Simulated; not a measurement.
Input deck for the program, then the block of the output on the nuclei.

The start is a COD entry.

```yaml
crystal:
  lattice:
    - [0.0, 5.17, 5.17]
    - [5.17, 0.0, 5.17]
    - [5.17, 5.17, 0.0]
  atoms:
    - { symbol: Ca, position: [0.625, 0.625, 0.625] }
    - { symbol: Ca, position: [0.125, 0.625, 0.625] }
    - { symbol: Ca, position: [0.625, 0.625, 0.125] }
    - { symbol: Ca, position: [0.625, 0.125, 0.625] }
    - { symbol: Nb, position: [0.125, 0.125, 0.125] }
    - { symbol: Nb, position: [0.625, 0.125, 0.125] }
    - { symbol: Nb, position: [0.125, 0.125, 0.625] }
    - { symbol: Nb, position: [0.125, 0.625, 0.125] }
    - { symbol: O, position: [0.5, 0.5, 0.5] }
    - { symbol: O, position: [0.75, 0.75, 0.75] }
    - { symbol: O, position: [0.795, 0.205, 0.205] }
    - { symbol: O, position: [0.455, 0.045, 0.455] }
    - { symbol: O, position: [0.205, 0.795, 0.795] }
    - { symbol: O, position: [0.045, 0.455, 0.045] }
    - { symbol: O, position: [0.205, 0.795, 0.205] }
    - { symbol: O, position: [0.455, 0.455, 0.045] }
    - { symbol: O, position: [0.795, 0.205, 0.795] }
    - { symbol: O, position: [0.045, 0.045, 0.455] }
    - { symbol: O, position: [0.455, 0.045, 0.045] }
    - { symbol: O, position: [0.205, 0.205, 0.795] }
    - { symbol: O, position: [0.045, 0.455, 0.455] }
    - { symbol: O, position: [0.795, 0.795, 0.205] }
kpoints:
  mp_grid: { grid: [4, 4, 4] }
scf:
  occupations: { method: fermi_dirac, width: 0.02 }
hamiltonian:
  xc: pbe
  pseudopotentials: { kind: paw }
output:
  forces: true
  stress: true
  populations: true
  efg:
    quadrupole_moments_barn: { Ca: -0.0408, Nb: -0.32, O: -0.02558 }
    contact_densities: true
  write_density: true
  write_potential: true
  elf: true
  volumetric_format: npy
relax:
  f_tol: 0.02
  max_steps: 60
```

```sh
dft run input.yaml --threads 1 --pin off --max-ram 2560MiB --backend cpu --events-out ev --progress --plain --runs-dir out
```

The run relaxes the ions first, and the block belongs to the relaxed positions.

Of the output, the block on the nuclei alone is shown; the set-up, the SCF iterations, energies, forces and stress are cut. One atom of each set with nearly equal values is shown.

```
--- PAW observables at the nuclei: V_zz in 10²¹ V/m², potentials from the cell's mean, atoms counted from 1 ---
  atom   1  Ca V_zz =    -9.115642   η = 0.0000   by run symmetry: allowed   C_q = +8.9929 MHz
            electrostatic potential = -2218.364797 V   contact ρ = 41252.445956 e/Å³
  atom   5  Nb V_zz =    +4.441241   η = 0.0000   by run symmetry: allowed   C_q = -34.3644 MHz
            electrostatic potential = -6133.606040 V   contact ρ = 540937.400202 e/Å³
  atom   9  O  V_zz =    -0.000000   η = 0.0000   by run symmetry: forbidden   C_q = +0.0000 MHz
            electrostatic potential = -627.199347 V   contact ρ = 2156.866510 e/Å³
  atom  11  O  V_zz =    -0.283604   η = 0.9084   by run symmetry: allowed   C_q = +0.1754 MHz
            electrostatic potential = -624.711761 V   contact ρ = 2157.341171 e/Å³
```

At this cell the PBE pressure is 8 GPa, so with PBE the cell would grow if it were relaxed. Without spin–orbit coupling (the program notes it for Nb) the gradients can shift by some per cent, and by up to a factor of two, as the program warns.

Time and hardware: a run of the calculation behind this (22 atoms in its input) needed 61 s on one thread of Arm Neoverse V2. The host was shared, so the time is rough. The program was a development build.
